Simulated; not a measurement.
Crystal: VSe2.

```
Se V
1.0
     3.35500    0.00000    0.00000
    -1.67750    2.90552    0.00000
     0.00000    0.00000    6.13400
Se V
2 1
Direct
  0.66667 0.33333 0.75000
  0.33333 0.66667 0.25000
  0.00000 0.00000 0.00000
```

Base run:

* Program: an electronic-structure code
* Functional: PBEsol
* Potentials or basis: all-electron LAPW, scalar-relativistic
* Cutoff: 270 eV (chosen from the basis error)
* Basis error allowed: 0.002 eV/atom
* k mesh: 9 × 9 × 5
* Occupations: fermi-dirac, width 0.05 eV
* Spin: collinear spin, ferromagnetic start
* Starting moments: [0.0, 0.0, 2.0] μB

Its results: pressure -1.6 GPa; net moment 0.62 μB per cell; largest force 0.133 eV/Å.

Problem. The run is repeated on the same cell with these changes: functional from PBEsol to LDA. What comes out?

Solution. Pressure -5.0 GPa; net moment 0.00 μB per cell; largest force 0.085 eV/Å.

LDA binds more tightly than PBEsol, so the same cell stands under less pressure.

Caveats: this functional lacks dispersion, which binds the layers, so the pressure and a relaxed spacing across them are unreliable (some runs); the starting moments weren't kept (some runs).

Wall times with 3 atoms in the input: PBEsol band structure, 40 s; LDA band structure, 42 s. They ran on 4 threads of Intel Xeon Platinum 8375C (Ice Lake). Each time covers all that its run computed. The hosts were shared, and the program was a development build.
